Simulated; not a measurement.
# Relaxing YSi2Ni2

These are results of DFT PBE, scalar-relativistic, plane waves, PAW, not measurements. Cutoff 420 eV, Γ-centred k mesh, Gaussian smearing, no spin polarisation in the final step.

The start is a database structure of YSi2Ni2, space group I4/mmm (No. 139).

```
CELL_PARAMETERS angstrom
-1.97261 1.97261 4.74919
1.97261 -1.97261 4.74919
1.97261 1.97261 -4.74919
ATOMIC_POSITIONS crystal
Y 0.00000 0.00000 0.00000
Si 0.62776 0.62776 0.00000
Si 0.37224 0.37224 0.00000
Ni 0.25000 0.75000 0.50000
Ni 0.75000 0.25000 0.50000
```

Steps on the 14×14×14 mesh (5 atoms). 4 of 5 steps are shown, and the free energy counts from the last. Trial steps that were taken back and renewals of the plane-wave basis can be among the rows.

```tsv
step	ΔF (meV/atom)	V (Å³/atom)	P (GPa)	largest force component (eV/Å)
1	2.4	14.78	2.71	0.172
2	0.3	15.00	0.58	0.127
3	0.1	15.05	0.03	0.062
5	0.0	15.05	-0.01	0.000
```

A final relaxation ran on a 14×14×14 mesh. The relaxed crystal, I4/mmm (No. 139):

Space group I4/mmm (No. 139). a = 3.971 Å, b = 3.971 Å, c = 9.546 Å, α = 90.00°, β = 90.00°, γ = 90.00°
```json
{"atom": "Y", "site": "2a", "symmetry": "4/mmm", "x": "0.0000", "y": "0.0000", "z": "0.0000"}
{"atom": "Si", "site": "4e", "symmetry": "4mm", "x": "0.5000", "y": "0.5000", "z": "0.1271"}
{"atom": "Ni", "site": "4d", "symmetry": "-4m2", "x": "0.5000", "y": "0.0000", "z": "0.2500"}
```

| Item | Value |
| --- | --- |
| Volume per atom | 15.05 Å³ |
| Density | 5.79 g/cm³ |
| Energy over the elements | -0.86 eV/atom |
| Gap on the 14×14×14 mesh | 0 eV (a metal) |

The zero of energy is the elements' standard structures at the same level; no fitted shifts are applied.

The final run used a 14×14×14 mesh on its 5-atom cell and 0.10 eV smearing. The k mesh leaves about 4 meV/atom of noise in metals.

A structure relaxed within its symmetry needn't be a true minimum.

Cost: 2 runs of about 3.1 core-minutes in all, on Arm Neoverse V2 (shared hosts).